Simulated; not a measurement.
## Relaxing an invented SnS structure

These are results of DFT PBE, scalar-relativistic, plane waves, PAW, not measurements. Cutoff 420 eV, Gaussian smearing, Γ-centred meshes. Cell and atoms relax first on a coarse mesh and then on a finer one. In between, the cell is made exact in the group found at 0.06 Å. In metals the finer mesh still leaves noise of several meV/atom or more. The steps can't lower the symmetry of their start. No spin polarisation.

The cell of SnS is invented: random cell by space group and Wyckoff sites (Pm-3m, No. 221). The dimensions are guesses.

```yaml
crystal:
  lattice:
    - [5.38526, 0.00000, 0.00000]
    - [0.00000, 5.38526, 0.00000]
    - [0.00000, 0.00000, 5.38526]
  atoms:
    - { symbol: Sn, position: [0.00000, 0.50000, 0.50000] }
    - { symbol: Sn, position: [0.50000, 0.00000, 0.50000] }
    - { symbol: Sn, position: [0.50000, 0.50000, 0.00000] }
    - { symbol: S, position: [0.50000, 0.00000, 0.00000] }
    - { symbol: S, position: [0.00000, 0.50000, 0.00000] }
    - { symbol: S, position: [0.00000, 0.00000, 0.50000] }
```

Formation energies are uncorrected and refer to the elements' standard structures at the same level. The references include grey tin.

Question: Where does the relaxation end?

Answer: The symmetry stays Pm-3m (No. 221). The volume per atom grows by 3.0 %, from 26.0 to 26.8 Å³. The shortest distance goes from 2.69 Å (Sn–S) to 2.72 Å (Sn–S). Conventional cell: a = 5.438 Å. Sn is surrounded by 4 S at 2.72 Å; S is surrounded by 4 Sn at 2.72 Å.

```
Sn S
1.0
     5.43848    0.00000    0.00000
     0.00000    5.43848    0.00000
     0.00000    0.00000    5.43848
Sn S
3 3
Cartesian
  0.0000 2.7192 2.7192
  2.7192 0.0000 2.7192
  2.7192 2.7192 0.0000
  2.7192 0.0000 0.0000
  0.0000 2.7192 0.0000
  0.0000 0.0000 2.7192
```

Question: Give its energy and gap.

Answer: The energy over the elements is 0.00 eV/atom and the gap on the 8×8×8 mesh of the 6-atom cell is 0 eV (a metal).

The formation energy is too near zero to say whether this cell lies below the elements.

The last run used Gaussian smearing of 0.10 eV. For metals, differences of a few meV/atom aren't resolved. The reference form of S is held partly by dispersion forces, which this level lacks. Symmetry constrained the relaxation, so the result can be a saddle point. In all, the 3 runs took 76 s on 1 thread of Arm Neoverse V1, on a shared host. Another cell of SnS relaxed alike, in Pnma (a cell as deposited in COD), lies 0.46 eV/atom lower, so this cell isn't the stable form at this level.
